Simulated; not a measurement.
Input and command of a calculation (plane waves; scalar-relativistic PAW potentials unless the input names others):

```yaml
crystal:
  lattice:
    - [2.8930835342, 0.0, 0.0]
    - [0.0, 2.8930835342, 0.0]
    - [0.0, 0.0, 2.8930835342]
  atoms:
    - { symbol: Al, position: [0.0, 0.0, 0.0] }
    - { symbol: Ni, position: [0.5, 0.5, 0.5] }
basis:
  ecutwfc: 420
kpoints:
  mp_grid: { grid: [12, 11, 13] }
hamiltonian:
  xc: pbe
scf:
  occupations: { method: gaussian, width: 0.15 }
  max_iter: 75
output:
  forces: true
  eigenvalues: true
  stress: true
```

```bash
dft run input.yaml --threads 1 --pin off --max-ram 2560MiB --backend cpu --events-out ev --progress --plain --runs-dir out
```

Abridged log:
```
Warning: crystal.symmetry: narrowed to the stabiliser of the k-point mesh — unitary ops 48 → 8; excluded 40 operations that carry a point of the 12×11×13 mesh (shift [0, 0, 0]) off the mesh (the run samples exactly the mesh kpoints.mp_grid names, as under crystal.symmetry.detect: false, and its converged state has the mesh's symmetry, not the crystal's; ε∞, the Born charges and the force constants of a linear response (`dielectric:` by the response, `phonons.method: dfpt`) are averaged over those of the crystal's operations that the state keeps within a tolerance, where `mesh_tensors`, `unaver ...
Basis set: ecut = 420 eV, 461 PW (Γ), exchange–correlation on 40×40×40 points (8 copies of the dense FFT grid, shifted against one another)
Bands: 15, of which v1, the nominal top of the filled ones, is band 11 counted from 1 (10 counted from 0)
Symmetry: 8 space group operations
k-points: 294 of 1716
SCF iter   1: F=—  HF=-6378.534017 eV  |F-HF|=—  |Δ(HF+E_count)|=         —  Δρ=2.09e-3  dr2=5.52e-4  ethr=1.77e-3  ⟨swp⟩=4.5  Hψ=19748  notcnv=0
SCF iter   2: F=—  HF=-6378.534043 eV  |F-HF|=—  |Δ(HF+E_count)|=   2.60e-5  Δρ=1.15e-3  dr2=2.12e-4  ethr=2.63e-6  ⟨swp⟩=2.2  Hψ=9241  notcnv=0
SCF iter   3: F=—  HF=-6378.534048 eV  |F-HF|=—  |Δ(HF+E_count)|=   5.15e-6  Δρ=5.63e-5  dr2=6.16e-7  ethr=1.01e-6  ⟨swp⟩=1.1  Hψ=4432  notcnv=0
SCF iter   4: F=—  HF=-6378.534112 eV  |F-HF|=—  |Δ(HF+E_count)|=   6.43e-5  Δρ=1.41e-5  dr2=1.51e-8  ethr=2.93e-9  ⟨swp⟩=2.0  Hψ=6579  notcnv=0
SCF iter   5: F=-6378.534112 eV  HF=-6378.534112 eV  |F-HF|=1.72e-8  |Δ(HF+E_count)|=   7.45e-9  Δρ=1.14e-5  dr2=1.47e-8  ethr=7.21e-11  ⟨swp⟩=2.0  Hψ=7445  notcnv=0
SCF iter   6: F=-6378.534112 eV  HF=-6378.534112 eV  |F-HF|=2.36e-11  |Δ(HF+E_count)|=   3.18e-9  Δρ=9.98e-7  dr2=9.03e-11  ethr=6.98e-11  ⟨swp⟩=3.4  Hψ=14721  notcnv=0
SCF 1 converged in 6 iterations: F = -6378.534112 eV  dr2 = 9.03e-11
SCF converged after 6 iterations
Free energy (F): -6378.534112 eV
Harris-Foulkes:  -6378.534112 eV  (|F-HF|=2.36e-11)
Internal energy: -6378.524105 eV  (E = F + TS)
E sigma→0 (E₀):  -6378.529109 eV
Entropy (-TS):   -0.010007 eV (-5.004 meV/atom)
Fermi energy:    13.761321 eV
--- Forces (eV/Å), atoms counted from 1 ---
  atom   1  Al     0.00000000     0.00000000     0.00000000
  atom   2  Ni     0.00000000     0.00000000     0.00000000
--- Stress (GPa, compression-positive) ---
       -0.330978       0.000000       0.000000
        0.000000       0.488482       0.000000
        0.000000       0.000000      -0.150866
  P = ⅓ Tr σ = 0.0022 GPa (0.022 kbar)
```

One setting here is unusual or wrong in general: a mesh that breaks the symmetry (kpoints.mp_grid.grid: [12, 12, 12] → [12, 11, 13]). For this cell it did little harm to the result: the run converged in 6 SCF iterations (reference: 6) with an energy at zero smearing 0.27 meV/atom below the reference's, pressure 0.00 GPa, largest force 0.000 eV/Å, no gap on the mesh. The program drops the symmetry operations that the mesh breaks, which leaves more k-points to solve, 294 here. The stress tensor, though, breaks the crystal's symmetry by up to 0.49 GPa, which comes from the mesh. A reference run from the same start on usual settings converged with pressure 0.05 GPa, largest force 0.000 eV/Å, no gap on the mesh.

Time: 4.2 s on 1 thread of Arm Neoverse V2, on a shared host, peak memory 0.36 GiB.